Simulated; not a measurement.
FeO:

```
CELL_PARAMETERS angstrom
-1.60210 1.60210 2.08339
1.60210 -1.60210 2.08339
1.60210 1.60210 -2.08339
ATOMIC_POSITIONS crystal
Fe 0.00000 0.00000 0.00000
O 0.50000 0.50000 0.00000
```

The cell comes from a database or a generator and needn't be the stable form of this composition.

Base run:

```yaml
Program: an electronic-structure code
Functional: r2SCAN
Potentials_or_basis: all-electron LAPW, scalar-relativistic
Cutoff: 376 eV (chosen from the basis error)
Basis_error_allowed: 0.001 eV/atom
k_mesh: 12 × 12 × 12
Occupations: fermi-dirac, width 0.05 eV
Spin: collinear spin, ferromagnetic start
Starting_moments: "[3.0, 0.0] μB"
```

Its results: pressure -11.8 GPa; net moment 4.00 μB per cell; site moments Fe +3.65; O +0.27 μB.

Task: The run is repeated on the same cell with these changes: functional from r2SCAN to PBEsol. What comes out?

Result: Pressure -16.2 GPa; net moment 4.00 μB per cell; site moments Fe +3.59; O +0.31 μB.

Caveats: a cell with one magnetic atom can't hold antiferromagnetic order, which such compounds often take.

Wall times with 2 atoms in the input: PBEsol band structure, 87 s; r2SCAN band structure, 16 min. They ran on 2 threads of Intel Xeon at 2.5 GHz (Skylake/Cascade Lake). The times give a sense of scale, and aren't a controlled comparison. The hosts were shared, so the times are rough. The program was a development build.
